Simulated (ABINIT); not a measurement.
The system is TmP.

```xyz
2
Lattice="0.0000 2.7878 2.7878 2.7878 0.0000 2.7878 2.7878 2.7878 0.0000" Properties=species:S:1:pos:R:3 pbc="T T T"
Tm    0.0000    0.0000    0.0000
P     2.7878    2.7878    2.7878
```

The cell comes from a database or a generator and needn't be the stable form of this composition.

Base run:

* Program: ABINIT 10.8.3 (patched build)
* Functional: PBE
* Potentials or basis: JTH PAW PBE v2.0
* Cutoff: 544 eV
* k mesh: 8 × 8 × 8
* Occupations: fermi-dirac, width 0.05 eV
* Spin: collinear spin, ferromagnetic start
* Starting moments: [2.0, 0.0] μB

Its results: band gap on the k mesh none (metal or under the smearing width); pressure 2.7 GPa; net moment 0.04 μB per cell; site moments Tm +0.02; P +0.01 μB.

The run is repeated on the same cell with these changes: moments at the start from [2.0, 0.0] to [5.0, 0.0]. What comes out?

Band gap on the k mesh none (metal or under the smearing width); pressure 3.2 GPa; net moment 1.66 μB per cell; site moments Tm +1.60; P +0.01 μB.

Caveats: the magnetic or orbital state may not be the lowest; spin-orbit coupling is left out, which moves the levels of the heavy elements; without U or exact exchange the f levels are misplaced, which can close gaps and shift moments and volumes; the moment fell far below its start of 5 μB, so a state of higher moment may lie lower in energy (some runs).

Run times: of two timed runs behind this (PBE single point; inputs of 2 atoms), the shorter needed 3 min of wall time and the longer 3.4 min, on one thread of Intel Xeon 6975P-C (Granite Rapids). The hosts were shared, so the times are rough.
